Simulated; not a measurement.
**Cu3Pd: the effect of functional**

The system is Cu3Pd.

```
CELL_PARAMETERS angstrom
3.66523 0.00000 0.00000
0.00000 3.66523 0.00000
0.00000 0.00000 3.66523
ATOMIC_POSITIONS crystal
Pd 0.00000 0.00000 0.00000
Cu 0.50000 0.50000 0.00000
Cu 0.50000 0.00000 0.50000
Cu 0.00000 0.50000 0.50000
```

The cell isn't the ideal one: volume scaled by 0.98.

Alike in all runs:

| Item | Value |
| --- | --- |
| Program | unnamed code |
| Task | single point |
| Potentials or basis | built-in PAW |
| k mesh | 7 × 7 × 7 |
| Occupations | fermi-dirac, width 0.05 eV |
| Spin | no spin polarisation |

| functional | cutoff | pressure (GPa) |
| --- | --- | --- |
| LDA | 420 eV (not typed: the program's choice for these potentials) | ? |
| PBEsol | 420 eV (not typed: the program's choice for these potentials) | -1.4 |
| r2SCAN | 500 eV (not typed: the program's choice for these potentials) | 1.2 |

Question: What does the run with functional LDA give?

Answer: Pressure -7.6 GPa.

Caveats: the PAW data sets come from PBE, with cores solved anew for the run's functional, which leaves a small shift of forces and pressure.

Wall time of the runs with 4 atoms in the input: LDA single point, 2.2 s; PBEsol single point, 2.3 s; r2SCAN single point, 6.3 s. They ran on one thread of Intel Xeon at 2.3 GHz. This isn't a like-for-like benchmark. The hosts were shared with other jobs. The program was a development build.
